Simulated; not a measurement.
NiH under changes of volume

One of the cells (6.216 Å³/atom); the others are scaled copies at fixed shape and fractional positions:

```
Ni H
1.0
     0.00000    1.83867    1.83867
     1.83867    0.00000    1.83867
     1.83867    1.83867    0.00000
Ni H
1 1
Direct
  0.00000 0.00000 0.00000
  0.50000 0.50000 0.50000
```

The cell comes from a database or a generator and needn't be the stable form of this composition.

```yaml
Program: an electronic-structure code
Functional: PBE
Potentials_or_basis: all-electron LAPW, scalar-relativistic
Cutoff: 355 eV (chosen from the basis error)
Basis_error_allowed: 0.0005 eV/atom
k_mesh: 12 × 12 × 12
Occupations: fermi-dirac, width 0.05 eV
Spin: collinear spin, ferromagnetic start
Starting_moments: "[1.0, 0.0] μB"
```

| volume (Å³/atom) | energy over the lowest point (meV/atom) | pressure (GPa) |
| --- | --- | --- |
| 5.843 | 41.81 | 24.4 |
| 5.967 | ? | ? |
| 6.092 | 13.37 | 12.8 |
| 6.216 | 5.42 | 7.9 |
| 6.340 | 1.08 | 3.5 |
| 6.465 | 0.00 | -0.5 |
| 6.589 | 1.84 | -4.1 |

Task: What does the run at 5.967 Å³/atom give?

Result: Energy over the lowest point 25.35 meV/atom; pressure 18.3 GPa.

Worked out: A Birch-Murnaghan fit of order 3 (a polynomial in V^(-2/3)) to the other rows has its minimum at 6.45 Å³/atom with B0 = V·E''(V) = 199 GPa and B' = 4.3. It gives 25.41 meV/atom at 5.967 Å³/atom, against the run's 25.35, and -dE/dV = 18.2 GPa, against 18.3.

Energies are extrapolated to zero smearing.

Caveats: the starting moments weren't kept.

Timing: 7 timed runs behind this (PBE single point; inputs of 2 atoms) needed 7.3 to 8.6 s of wall time each (median 7.5 s), on 2 threads of Intel Xeon Platinum 8488C (Sapphire Rapids). Launch command: `dft run input.yaml --threads 2 --pin off --max-ram 5120MiB --backend cpu --events-out ev --progress --plain --runs-dir out`. The hosts were shared with other jobs. The program was a development build.
